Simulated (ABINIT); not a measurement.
Input of an ABINIT 10.8.3 (patched build) run:

File run.abi:

```
# Datasets
ndtset 2

# Pseudopotentials
pp_dirpath "./"
pseudos "In.GGA_PBE-JTH.xml, Pd.GGA_PBE-JTH.xml"

# Structure
acell 6.1401440256 6.1401440256 6.1401440256
rprim
     1.0000000000     0.0000000000     0.0000000000
     0.0000000000     1.0000000000     0.0000000000
     0.0000000000     0.0000000000     1.0000000000
ntypat 2
znucl 49 46
natom 2
typat 1 2
chkprim 0
chksymtnons 0
tolsym 1.0e-6
xred
            0.0            0.0            0.0
            1/2            1/2            1/2

# Plane-wave basis
ecut 22.0
pawecutdg 44.0
ecutsm 0.5

# Exchange and correlation
ixc -116133

# SCF cycle
nstep 80

# Output
iomode 3
prteig 0
prtebands 0
prtwf 0

# Dataset 1: electrons
kptopt1 1
ngkpt1 6 6 6
nshiftk1 1
shiftk1 0.0 0.0 0.0
nband1 20
occopt1 3
tsmear1 0.1 eV
tolvrs1 1.0e-10
prtden1 1

# Dataset 2: positron in the electrons' density
positron2 1
ixcpositron2 11
getden2 1
kptopt2 0
nkpt2 1
kpt2 0.0 0.0 0.0
nband2 1
occopt2 2
occ2 1.0
posocc2 1.0
toldfe2 1.0e-7
nline2 10
nnsclo2 2
optforces2 0
optstress2 0
prtden2 0
```

Potentials or basis: JTH PAW PBE v2.0.

Launch:

```bash
$ abinit run.abi > log 2>&1
```

Problem. Predict the positron lifetime, core in the independent-particle model.

Solution. 122 ps.

Problem. Estimate the positron lifetime.

Solution. 121 ps.

Problem. Predict the band gap on the k mesh.

Solution. None (metal or under the smearing width).

Caveat: the PAW basis is incomplete for the positron.

Timing: a run of the ABINIT calculation behind this (2 atoms in its input) needed 32 s (wall time) on one thread of Arm Neoverse V1. The host was shared with other jobs, which can slow a run.
